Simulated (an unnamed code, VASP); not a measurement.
# One calculation of AlAs, two programs

Contents of INCAR:

```
ALGO = Fast
EDIFF = 1E-7
ENCUT = 520
GGA = PE
ISIF = 2
ISMEAR = 0
LASPH = T
LCHARG = F
LREAL = F
LWAVE = F
NBANDS = 16
NELM = 80
PREC = Accurate
SIGMA = 0.05
```

The input KPOINTS:

```
k-points
0
Gamma
  9 9 4
```

File POSCAR:

```
AlAs
1.0
    4.0023940520      0.0000000000      0.0000000000
   -2.0011970260      3.4661749250      0.0000000000
    0.0000000000      0.0000000000      6.0515806000
Al As
2 2
Direct
    0.3333333333      0.6666666667      0.0006830000
    0.6666666667      0.3333333333      0.5006830000
    0.3333333333      0.6666666667      0.3753170000
    0.6666666667      0.3333333333      0.8753170000
```

Input for the unnamed code:

```yaml
crystal:
  lattice:
    - [4.002394052, 0.0, 0.0]
    - [-2.001197026, 3.466174925, 0.0]
    - [0.0, 0.0, 6.0515806]
  atoms:
    - { symbol: Al, position: [0.3333333333, 0.6666666667, 0.000683] }
    - { symbol: Al, position: [0.6666666667, 0.3333333333, 0.500683] }
    - { symbol: As, position: [0.3333333333, 0.6666666667, 0.375317] }
    - { symbol: As, position: [0.6666666667, 0.3333333333, 0.875317] }
basis:
  ecutwfc: 420
kpoints:
  mp_grid: { grid: [9, 9, 4] }
hamiltonian:
  xc: pbe
scf:
  occupations: { method: gaussian, width: 0.05 }
output:
  forces: true
  stress: true
  eigenvalues: true
```

Change from the starting cell: strain +0.000 along x and y, -0.080 along z, atoms carried along.

Alike in both runs: task single point; functional PBE; k mesh 9 × 9 × 4; occupations gaussian, width 0.05 eV; no spin polarisation.

|  | VASP | unnamed code |
| --- | --- | --- |
| version | VASP 6.6.1 | unnamed code |
| potentials or method | VASP PAW PBE potentials, release 64 (Al, As) | scalar-relativistic, plane waves, PAW |
| plane-wave cutoff (eV) | 520 | 420 |
| valence electrons in the cell | 16 | 36 |

|  | VASP | unnamed code | unnamed code less VASP |
| --- | --- | --- | --- |
| gap on the k mesh at the Fermi level (eV) | 1.25 | 1.26 | +0.009 |
| least direct gap on the mesh (eV) | 1.25 | 1.26 | +0.009 |
| pressure (GPa) | 10.9 | 10.6 | -0.28 |
| largest component of the traceless stress (GPa) | 12.91 | 12.80 | -0.109 |
| rms of the force components (eV/Å) | 0.785 | 0.776 | -0.0089 |

Atom by atom the forces differ by 0.009 eV/Å (rms over components). The two sets of potentials don't hold the same shells in valence.

Caveats: an odd mesh through Γ misses points on the zone boundary, where band edges often lie; forces of over 1 eV/Å show positions far from the minimum, so gaps and moduli don't describe the material at rest.
